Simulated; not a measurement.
The system is EuMg2Sb2.

```
Eu Sb Mg
1.0
     4.69500    0.00000    0.00000
    -2.34750    4.06599    0.00000
     0.00000    0.00000    7.72400
Eu Sb Mg
1 2 2
Direct
  0.00000 0.00000 0.00000
  0.33333 0.66667 0.25290
  0.66667 0.33333 0.74710
  0.66667 0.33333 0.36920
  0.33333 0.66667 0.63080
```

* Program: an electronic-structure code
* Task: single point
* Functional: PBE
* Potentials or basis: built-in PAW
* Cutoff: 420 eV (not typed: the program's choice for these potentials)
* k mesh: 7 × 7 × 4
* Occupations: fermi-dirac, width 0.05 eV
* Spin: collinear spin, ferromagnetic start
* Starting moments: [7.0, 0.0, 0.0, 0.0, 0.0] μB

On this cell: pressure 0.4 GPa; largest force 0.132 eV/Å; net moment 7.00 μB per cell; site moments Eu +6.86; Sb -0.02; Mg -0.00 μB; band gap on the k mesh none (metal or under the smearing width).

The same run follows on a disturbed copy (atoms moved at random, drawn with an rms of 0.05 Å):

```
Eu Sb Mg
1.0
     4.69500    0.00000    0.00000
    -2.34750    4.06599    0.00000
     0.00000    0.00000    7.72400
Eu Sb Mg
1 2 2
Direct
  0.00209 0.98828 0.00635
  0.32604 0.66649 0.25325
  0.65013 0.32276 0.75139
  0.66092 0.32918 0.36910
  0.34146 0.67465 0.63109
```

Q: What does the disturbed cell give?

A: The energy (extrapolated to zero smearing) moves by +6.1 meV/atom; pressure 0.4 GPa; largest force 0.402 eV/Å; net moment 7.00 μB per cell; site moments Eu +6.85; Sb -0.02; Mg -0.00 μB; band gap on the k mesh none (metal or under the smearing width).

Forces on the atoms (eV/Å):
```
Eu  -0.205  0.072 -0.172
Sb   0.155 -0.126 -0.039
Sb   0.299  0.267  0.033
Mg  -0.040  0.065  0.124
Mg  -0.209 -0.278  0.054
```

Stress tensor (GPa, compression positive):
```
 0.38 -0.19  0.11
-0.19  0.96  0.10
 0.11  0.10 -0.12
```

Caveats: spin-orbit coupling is left out, which moves the levels of the heavy elements; a cell with one magnetic atom can't hold antiferromagnetic order, which such compounds often take; without U or exact exchange the f levels are misplaced, which can close gaps and shift moments and volumes.

Run times: of two timed runs behind this (PBE single point; inputs of 5 atoms), the shorter took 22 s of wall time and the longer 2.3 min, on 2 threads of Arm Neoverse V1. Launch command: `dft run input.yaml --threads 2 --pin off --max-ram 5632MiB --backend cpu --events-out ev --progress --plain --runs-dir out`. The hosts were shared, so the times are rough. The program was a development build.
